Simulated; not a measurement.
# GaF3: the cost of one run

Program: an electronic-structure code. Level of theory: reference: DFT PBE, plane waves, PAW, scalar-relativistic, no spin polarisation. These are calculated values, not measurements.

**1. The structure to begin with**

Symmetry: R-3c, No. 167, trigonal system. The conventional cell has a = 5.005 Å, b = 5.005 Å, c = 12.971 Å, α = 90.00°, β = 90.00°, γ = 120.00°. Around Ga (site symmetry -3) lie 6 F at 1.88 Å. Around F (site symmetry 2) lie 2 Ga at 1.88 Å.

Structure file:

```
Ga F
1.0
     5.00483    0.00000    0.00000
    -2.50242    4.33431    0.00000
    -2.50242    1.44477    4.32381
Ga F
2 6
Direct
  0.00000 0.00000 0.00000
  0.50000 0.50000 0.50000
  0.14240 0.64250 0.24990
  0.35750 0.25000 0.24990
  0.75000 0.85760 0.24990
  0.85760 0.35750 0.75010
  0.64250 0.75000 0.75010
  0.25000 0.14240 0.75010
```

**2. Baseline**

Input file input.yaml:

```yaml
crystal:
  lattice:
    - [5.004831, 0.0, 0.0]
    - [-2.502416, 4.334312, 0.0]
    - [-2.502416, 1.444771, 4.323807]
  atoms:
    - { symbol: Ga, position: [0.0, 0.0, 0.0] }
    - { symbol: Ga, position: [0.5, 0.5, 0.5] }
    - { symbol: F, position: [0.1424, 0.6425, 0.2499] }
    - { symbol: F, position: [0.3575, 0.25, 0.2499] }
    - { symbol: F, position: [0.75, 0.8576, 0.2499] }
    - { symbol: F, position: [0.8576, 0.3575, 0.7501] }
    - { symbol: F, position: [0.6425, 0.75, 0.7501] }
    - { symbol: F, position: [0.25, 0.1424, 0.7501] }
  symmetry: { tolerance: 0.0003 }
kpoints:
  mp_grid: { grid: [5, 5, 5], shift: [0, 0, 0] }
magnetization:
  spin_polarized: false
scf:
  occupations: { method: tetrahedron }
hamiltonian:
  pseudopotentials: { kind: paw }
  xc: pbe
basis:
  ecutwfc: 420
output:
  forces: true
  stress: true
  eigenvalues: true
  write_density: true
  write_potential: true
  elf: true
  volumetric_format: npy
```

Run with:

```sh
$ dft run input.yaml --threads 1 --pin off --max-ram 2560MiB --backend cpu --events-out ev --progress --plain --runs-dir out
```

Q: Estimate wall time and peak memory on 1 thread of AMD EPYC 7R43 (Zen 3), shared host.

About 7.3 s, with a peak of 0.42 GiB.
